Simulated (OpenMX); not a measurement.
# Bi (C2/m) in OpenMX: further runs, part 2 of 3

OpenMX 3.8.5. The steps go on from the part before.

### 3 Single point, PBE

This run uses another cell than the first one, of 31.30 Å³/atom, 1.045 times its volume.

Bi.dat

```
System.CurrrentDirectory             ./
System.Name                          Bi
DATA.PATH                            ./DFT_DATA13
level.of.stdout                      1
level.of.fileout                     1
Species.Number                       1
<Definition.of.Atomic.Species
  Bi  Bi8.0-s3p2d2f1         Bi_PBE13
Definition.of.Atomic.Species>

Atoms.Number                         2
Atoms.SpeciesAndCoordinates.Unit     FRAC
<Atoms.SpeciesAndCoordinates
    1  Bi    0.7530610000    0.7530610000    0.8573820000   7.500  7.500
    2  Bi    0.2469390000    0.2469390000    0.1426180000   7.500  7.500
Atoms.SpeciesAndCoordinates>

Atoms.UnitVectors.Unit               Ang
<Atoms.UnitVectors
     3.3929714340   -3.0467103601    0.0000000000
     3.3929714340    3.0467103601    0.0000000000
    -1.2256904794    0.0000000000    3.0282039399
Atoms.UnitVectors>

scf.XcType                           GGA-PBE
scf.SpinPolarization                 off
scf.ElectronicTemperature            580.226
scf.energycutoff                     500.0
scf.maxIter                          100
scf.EigenvalueSolver                 band
scf.Kgrid                            5 5 7
scf.Mixing.Type                      rmm-diisk
scf.Init.Mixing.Weight               0.05
scf.Min.Mixing.Weight                0.001
scf.Max.Mixing.Weight                0.3
scf.Mixing.History                   25
scf.Mixing.StartPulay                8
scf.criterion                        1.0e-8
scf.stress.tensor                    on
MD.Type                              nomd
```

Potentials or basis: OpenMX 2013 PBE set, Bi8.0-s3p2d2f1, grid cutoff 500 Ry.

Launch:

```bash
$ openmx Bi.dat -nt 1 > Bi.std
```

Bi.out:

```text
Required cutoff energy (Ryd) for 3D-grids = 500.0000
      Used cutoff energy (Ryd) for 3D-grids = 519.4302, 519.4302, 482.2273
  Num. of grids of a-, b-, and c-axes = 60, 60, 40

  Num.Grid1.    60
  Num.Grid2.    60
  Num.Grid3.    40

  Cell_Volume =    422.496383456223 (Bohr^3)
  GridVol     =      0.002934002663 (Bohr^3)
  Cell vectors (bohr) of the grid cell (gtv)
    gtv_a =  0.106863104956, -0.095957462453,  0.000000000000
    gtv_b =  0.106863104956,  0.095957462453,  0.000000000000
    gtv_c = -0.057905478822,  0.000000000000,  0.143061892099
    |gtv_a| =  0.143622971008
    |gtv_b| =  0.143622971008
    |gtv_c| =  0.154336481262

***********************************************************

***********************************************************
                  SCF history at MD= 1
***********************************************************

   SCF=   1  NormRD=  1.000000000000  Uele= -22.720063521355
   SCF=   2  NormRD=  0.566907471699  Uele= -22.763412658786
   SCF=   3  NormRD=  0.514510517417  Uele= -22.814241601780
   SCF=   4  NormRD=  0.322270860279  Uele= -23.001392368875
   SCF=   5  NormRD=  0.203897458451  Uele= -23.115424011474
   SCF=   6  NormRD=  0.130430536973  Uele= -23.185009411829
   SCF=   7  NormRD=  0.084453970778  Uele= -23.227515163388
   SCF=   8  NormRD=  0.055406519533  Uele= -23.253498671381
   SCF=   9  NormRD=  0.005073760696  Uele= -23.294998821377
   SCF=  10  NormRD=  0.000622849293  Uele= -23.294573169029
   SCF=  11  NormRD=  0.000179449340  Uele= -23.294611833110
   SCF=  12  NormRD=  0.000009958581  Uele= -23.294574059149
   SCF=  13  NormRD=  0.000003174149  Uele= -23.294572748662
   SCF=  14  NormRD=  0.000000299076  Uele= -23.294572807257
   SCF=  15  NormRD=  0.000000022899  Uele= -23.294572918214
   SCF=  16  NormRD=  0.000000000957  Uele= -23.294572924150

***********************************************************
        Total energy (Hartree) at MD = 1
***********************************************************

  Uele.        -23.294572924150

  Ukin.         78.723093121904
  UH0.       -1644.455902586686
  UH1.           0.003749791584
  Una.         -65.873533647491
  Unl.         -11.493428712434
  Uxc0.        -15.271843130589
  Uxc1.        -15.271843130589
  Ucore.      1521.796287362808
  Uhub.          0.000000000000
  Ucs.           0.000000000000
  Uzs.           0.000000000000
  Uzo.           0.000000000000
  Uef.           0.000000000000
  UvdW           0.000000000000
  Utot.       -151.843420931491

  Note:
[... 19 lines left out ...]
  (see also PRB 72, 045121(2005) for the energy contributions)

  Chemical potential (Hartree)      -0.153864705922

***********************************************************
           Eigenvalues (Hartree) of SCF KS-eq.
***********************************************************

   Chemical Potential (Hatree) =  -0.15386470592238
   Number of States            =  30.00000000000000
   Eigenvalues
              Up-spin           Down-spin

   kloop=0
   k1=  -0.40000 k2=  -0.40000 k3=  -0.42857

    1   -0.98699039354444  -0.98699039354444
    2   -0.98481323290777  -0.98481323290777
    3   -0.98406700603221  -0.98406700603221
    4   -0.98295083211366  -0.98295083211366
    5   -0.98254690593112  -0.98254690593112
    6   -0.98183377970359  -0.98183377970359
[... 14 lines left out ...]
   21    0.21571219549554   0.21571219549554
   22    0.22758052869305   0.22758052869305
   [... 30 higher levels ...]

   kloop=1
   k1=  -0.40000 k2=  -0.40000 k3=  -0.28571

    1   -0.98674568911359  -0.98674568911359
    2   -0.98464890394209  -0.98464890394209
    3   -0.98349307586859  -0.98349307586859
    4   -0.98264191497358  -0.98264191497358
    5   -0.98204678360350  -0.98204678360350
    6   -0.98167876958047  -0.98167876958047
[... 14 lines left out ...]
   21    0.22911228290064   0.22911228290064
   22    0.26586958685937   0.26586958685937
   [... 30 higher levels ...]

   [... 85 further k-points ...]

   kloop=87
   k1=   0.00000 k2=  -0.00000 k3=   0.00000

    1   -0.99068059453217  -0.99068059453217
    2   -0.98898933672813  -0.98898933672813
    3   -0.98683568089674  -0.98683568089674
    4   -0.98541901440276  -0.98541901440276
    5   -0.98152973386838  -0.98152973386838
    6   -0.98027114276326  -0.98027114276326
[... 14 lines left out ...]
   21    0.17665359440540   0.17665359440540
   22    0.19571443269185   0.19571443269185
   [... 30 higher levels ...]

***********************************************************
                   Mulliken populations
***********************************************************

  Total spin moment (muB)   0.000000000

                    Up spin      Down spin     Sum           Diff
      1   Bi      7.500000000  7.500000000  15.000000000   0.000000000
      2   Bi      7.500000000  7.500000000  15.000000000   0.000000000

 Sum of MulP: up   =    15.00000 down          =    15.00000
              total=    30.00000 ideal(neutral)=    30.00000

  Decomposed Mulliken populations

    1   Bi          Up spin      Down spin     Sum           Diff
            multiple
  s           0    0.960207796  0.960207796   1.920415593   0.000000000
   sum over m      0.960207796  0.960207796   1.920415593   0.000000000
  s           1    0.025304501  0.025304501   0.050609002   0.000000000
   sum over m      0.025304501  0.025304501   0.050609002   0.000000000
  s           2   -0.001087631 -0.001087631  -0.002175261   0.000000000
   sum over m     -0.001087631 -0.001087631  -0.002175261   0.000000000
   sum over m+mul  0.984424667  0.984424667   1.968849333   0.000000000
  px          0    0.410911108  0.410911108   0.821822216   0.000000000
  py          0    0.396773869  0.396773869   0.793547738   0.000000000
  pz          0    0.385625470  0.385625470   0.771250941   0.000000000
   sum over m      1.193310448  1.193310448   2.386620895   0.000000000
  px          1   -0.008118241 -0.008118241  -0.016236482   0.000000000
  py          1   -0.009728370 -0.009728370  -0.019456740   0.000000000
  pz          1   -0.013808112 -0.013808112  -0.027616223   0.000000000
   sum over m     -0.031654723 -0.031654723  -0.063309446   0.000000000
   sum over m+mul  1.161655725  1.161655725   2.323311449   0.000000000
  d3z^2-r^2   0    0.999399062  0.999399062   1.998798123   0.000000000
  dx^2-y^2    0    0.998871289  0.998871289   1.997742577   0.000000000
  dxy         0    0.999129970  0.999129970   1.998259940   0.000000000
  dxz         0    0.999137143  0.999137143   1.998274286   0.000000000
  dyz         0    0.999239248  0.999239248   1.998478496   0.000000000
   sum over m      4.995776711  4.995776711   9.991553422   0.000000000
  d3z^2-r^2   1    0.052967273  0.052967273   0.105934546   0.000000000
  dx^2-y^2    1    0.055260698  0.055260698   0.110521395   0.000000000
  dxy         1    0.046082428  0.046082428   0.092164856   0.000000000
  dxz         1    0.051509121  0.051509121   0.103018241   0.000000000
  dyz         1    0.047237945  0.047237945   0.094475890   0.000000000
   sum over m      0.253057464  0.253057464   0.506114928   0.000000000
   sum over m+mul  5.248834175  5.248834175  10.497668350   0.000000000
  f5z^2-3r^2  0    0.016330827  0.016330827   0.032661655   0.000000000
  f5xz^2-xr^2 0    0.017394023  0.017394023   0.034788045   0.000000000
  f5yz^2-yr^2 0    0.015376351  0.015376351   0.030752701   0.000000000
  fzx^2-zy^2  0    0.018304195  0.018304195   0.036608390   0.000000000
  fxyz        0    0.009356607  0.009356607   0.018713214   0.000000000
  fx^3-3*xy^2 0    0.012520764  0.012520764   0.025041528   0.000000000
  f3yx^2-y^3  0    0.015802667  0.015802667   0.031605334   0.000000000
   sum over m      0.105085434  0.105085434   0.210170867   0.000000000
   sum over m+mul  0.105085434  0.105085434   0.210170867   0.000000000

    2   Bi          Up spin      Down spin     Sum           Diff
            multiple
  s           0    0.960207796  0.960207796   1.920415593   0.000000000
   sum over m      0.960207796  0.960207796   1.920415593   0.000000000
  s           1    0.025304501  0.025304501   0.050609002   0.000000000
   sum over m      0.025304501  0.025304501   0.050609002   0.000000000
  s           2   -0.001087631 -0.001087631  -0.002175261   0.000000000
   sum over m     -0.001087631 -0.001087631  -0.002175261   0.000000000
   sum over m+mul  0.984424667  0.984424667   1.968849333   0.000000000
  px          0    0.410911108  0.410911108   0.821822216   0.000000000
  py          0    0.396773869  0.396773869   0.793547738   0.000000000
  pz          0    0.385625470  0.385625470   0.771250941   0.000000000
   sum over m      1.193310448  1.193310448   2.386620895   0.000000000
  px          1   -0.008118241 -0.008118241  -0.016236482   0.000000000
  py          1   -0.009728370 -0.009728370  -0.019456740   0.000000000
  pz          1   -0.013808112 -0.013808112  -0.027616223   0.000000000
   sum over m     -0.031654723 -0.031654723  -0.063309446   0.000000000
   sum over m+mul  1.161655725  1.161655725   2.323311449   0.000000000
  d3z^2-r^2   0    0.999399062  0.999399062   1.998798123   0.000000000
  dx^2-y^2    0    0.998871289  0.998871289   1.997742577   0.000000000
  dxy         0    0.999129970  0.999129970   1.998259940   0.000000000
  dxz         0    0.999137143  0.999137143   1.998274286   0.000000000
  dyz         0    0.999239248  0.999239248   1.998478496   0.000000000
   sum over m      4.995776711  4.995776711   9.991553422   0.000000000
  d3z^2-r^2   1    0.052967273  0.052967273   0.105934546   0.000000000
  dx^2-y^2    1    0.055260698  0.055260698   0.110521395   0.000000000
  dxy         1    0.046082428  0.046082428   0.092164856   0.000000000
  dxz         1    0.051509121  0.051509121   0.103018241   0.000000000
  dyz         1    0.047237945  0.047237945   0.094475890   0.000000000
   sum over m      0.253057464  0.253057464   0.506114928   0.000000000
   sum over m+mul  5.248834175  5.248834175  10.497668350   0.000000000
  f5z^2-3r^2  0    0.016330827  0.016330827   0.032661655   0.000000000
  f5xz^2-xr^2 0    0.017394023  0.017394023   0.034788045   0.000000000
  f5yz^2-yr^2 0    0.015376351  0.015376351   0.030752701   0.000000000
  fzx^2-zy^2  0    0.018304195  0.018304195   0.036608390   0.000000000
  fxyz        0    0.009356607  0.009356607   0.018713214   0.000000000
  fx^3-3*xy^2 0    0.012520764  0.012520764   0.025041528   0.000000000
  f3yx^2-y^3  0    0.015802667  0.015802667   0.031605334   0.000000000
   sum over m      0.105085434  0.105085434   0.210170867   0.000000000
   sum over m+mul  0.105085434  0.105085434   0.210170867   0.000000000

***********************************************************
       xyz-coordinates (Ang) and forces (Hartree/Bohr)
***********************************************************

<coordinates.forces
  2
    1    Bi     4.05934   0.00000   2.59633  -0.001592039276  0.000000019724 -0.002154855397
    2    Bi     1.50091   0.00000   0.43188   0.001592039276 -0.000000019724  0.002154855397
coordinates.forces>

***********************************************************
       Fractional coordinates of the final structure
***********************************************************

     1     Bi     0.75306100000000   0.75306100000000   0.85738200000000
     2     Bi     0.24693900000000   0.24693900000000   0.14261800000000
```

It took 4.1 min on 1 thread of Intel Xeon 6975P-C (Granite Rapids), shared host; peak memory 1.6 GiB.

What came out:

```yaml
Free_energy: -4131.8771 eV
Pressure: 6.1 GPa
Largest_force: 0.138 eV/Å
Band_gap_on_the_k_mesh: none (metal or under the smearing width)
```

Forces in eV/Å, atoms in the order of the input:
```
Bi  -0.082  0.000 -0.111
Bi   0.082  0.000  0.111
```

Levels at points of the mesh, in eV from the Fermi level:
```tsv
k point	band 12	band 13	band 14	band 15	band 16	band 17	band 18	band 19
(0.00, 0.00, 0.00)	-8.95	-3.41	-3.10	2.77	3.30	4.04	4.47	4.65
```

Caveat: the basis has few d functions beyond the semicore shells, which can make volumes several per cent too large; spin-orbit coupling is left out, which moves the levels of the heavy elements; the basis of atomic orbitals isn't converged, which shifts pressures, moduli and gaps.

(Part 2 of 3 ends here.)
